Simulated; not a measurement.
## Li2AlGaSi2H4O10 — quadrupolar parameters

The cell is a Materials Project structure (computed, not necessarily an observed phase), taken as it stands.

Space group P2_1 (No. 4); a = 8.3185, b = 5.0529, c = 10.6046 Å, β = 90.06°.

| site | Wyckoff | site symmetry | x | y | z |
| --- | --- | --- | --- | --- | --- |
| Li1 | 2a | 1 | 0.6865 | 0.7570 | 0.1862 |
| Li3 | 2a | 1 | 0.1793 | 0.2592 | 0.3116 |
| Al | 2a | 1 | 0.0808 | 0.7521 | 0.1561 |
| Ga | 2a | 1 | 0.5818 | 0.2546 | 0.3449 |
| Si9 | 2a | 1 | 0.8751 | 0.2512 | 0.1429 |
| Si11 | 2a | 1 | 0.3699 | 0.7521 | 0.3536 |
| H13 | 2a | 1 | 0.3302 | 0.3444 | 0.0379 |
| H15 | 2a | 1 | 0.8302 | 0.8460 | 0.4646 |
| H17 | 2a | 1 | 0.4605 | 0.1156 | 0.0188 |
| H19 | 2a | 1 | 0.9608 | 0.6152 | 0.4816 |
| O21 | 2a | 1 | 0.5848 | 0.7797 | 0.0174 |
| O23 | 2a | 1 | 0.0828 | 0.2797 | 0.4819 |
| O25 | 2a | 1 | 0.7225 | 0.1326 | 0.2234 |
| O27 | 2a | 1 | 0.2201 | 0.6357 | 0.2695 |
| O29 | 2a | 1 | 0.5407 | 0.6086 | 0.3117 |
| O31 | 2a | 1 | 0.0392 | 0.0905 | 0.1863 |
| O33 | 2a | 1 | 0.6706 | 0.1824 | 0.4992 |
| O35 | 2a | 1 | 0.1600 | 0.6952 | 0.0058 |
| O37 | 2a | 1 | 0.3882 | 0.0708 | 0.3240 |
| O39 | 2a | 1 | 0.8993 | 0.5674 | 0.1756 |

One atom of each set is listed.

Method: Kohn–Sham DFT, r2SCAN, plane waves and PAW, scalar-relativistic, 500 eV cutoff, Γ-centred 3×5×3 k-points, Fermi–Dirac smearing 0.02 eV.

V_zz is the principal component of the electric field gradient with the largest magnitude, η = (V_xx − V_yy)/V_zz and C_Q = eQV_zz/h.

Li-6: I = 1, Q = -0.8080 mb; Al-27: I = 5/2, Q = 146.6 mb; ⁶⁹Ga: I = 3/2, Q = 171.0 mb; H-2: I = 1, Q = 2.858 mb; ¹⁷O: I = 5/2, Q = -25.58 mb. Nuclear quadrupole moments: year-2017 set (Pyykkö).

```
site  atoms                                                          first shell  V_zz (10²¹ V/m²)     η  C_Q (MHz)
 Li1      2                          4 O at 1.95–2.02 Å; also 3 O at 3.19–3.29 Å             0.021  0.65      0.000
 Li3      2                          4 O at 1.96–1.99 Å; also 3 O at 3.15–3.20 Å             0.025  0.36      0.000
  Al      2                                                   4 O at 1.75–1.79 Å             -0.73  0.40      -2.59
  Ga      2                                                   4 O at 1.83–1.87 Å             -2.47  0.28      -10.2
 Si9      2                                                   4 O at 1.63–1.65 Å             -0.83  0.42          –
Si11      2                                                   4 O at 1.64–1.66 Å             -0.67  0.54          –
 H13      2                                    1 O at 0.98 Å; also 1 O at 2.29 Å              3.92  0.09      0.271
 H15      2                                    1 O at 0.98 Å; also 1 O at 2.19 Å              3.85  0.09      0.266
 H17      2                                    1 O at 0.99 Å; also 1 O at 1.99 Å              3.38  0.12      0.233
 H19      2                                    1 O at 0.99 Å; also 1 O at 1.98 Å              3.40  0.12      0.235
 O21      2               2 H at 0.98–0.99 Å, 1 Li at 1.98 Å; also 1 H at 1.99 Å            -14.41  0.86       8.91
 O23      2               2 H at 0.98–0.99 Å, 1 Li at 1.98 Å; also 1 H at 1.98 Å            -14.39  0.85       8.90
 O25      2  1 Si at 1.64 Å, 1 Ga at 1.85 Å, 1 Li at 1.96 Å; also 1 Li at 3.19 Å              8.56  0.53      -5.30
 O27      2  1 Si at 1.64 Å, 1 Al at 1.77 Å, 1 Li at 1.98 Å; also 1 Li at 3.20 Å              6.70  0.48      -4.14
 O29      2                       1 Si at 1.66 Å, 1 Ga at 1.85 Å, 1 Li at 1.95 Å              7.36  0.80      -4.55
 O31      2                       1 Si at 1.65 Å, 1 Al at 1.77 Å, 1 Li at 1.96 Å              5.94  0.66      -3.68
 O33      2      1 Si at 1.64 Å, 1 Ga at 1.83 Å, angle 137°; also 1 Li at 3.19 Å              8.49  0.42      -5.25
 O35      2      1 Si at 1.63 Å, 1 Al at 1.75 Å, angle 142°; also 1 Li at 3.27 Å              6.62  0.29      -4.10
 O37      2                       1 Si at 1.65 Å, 1 Ga at 1.87 Å, 1 Li at 1.99 Å              7.29  0.76      -4.51
 O39      2  1 Si at 1.65 Å, 1 Al at 1.79 Å, 1 Li at 2.02 Å; also 1 Li at 3.15 Å              5.95  0.63      -3.68
```

At H13, H15, H17 and H19 V_zz points along its bond to O (within 1°) in each case. At O33 and O35 V_zz runs parallel to the line that joins its two neighbours (within 9°) in each case.

Si has no stable isotope with a ground-state quadrupole moment in the table, so no C_Q is given.

At this cell the principal stresses reach 5 GPa in size with r2SCAN, which can matter for small gradients. The largest force is 0.6 eV/Å, so the atoms aren't at the calculated equilibrium and relaxing them would move these values. With these PAW files V_zz is typically within 2 to 3 % of all-electron values, but misses above 10 % occur on Al. The lattice is static: at room temperature water may turn and average the couplings of its hydrogen.

Hardware: 1 thread of Arm Neoverse V1 (aarch64; 8 cores open to the job, memory cap 2.5 GiB, no GPU), a shared host with a load of 0.5 a core. Wall time 5.5 min, CPU time 5.5 min, peak memory 1.9 GiB.
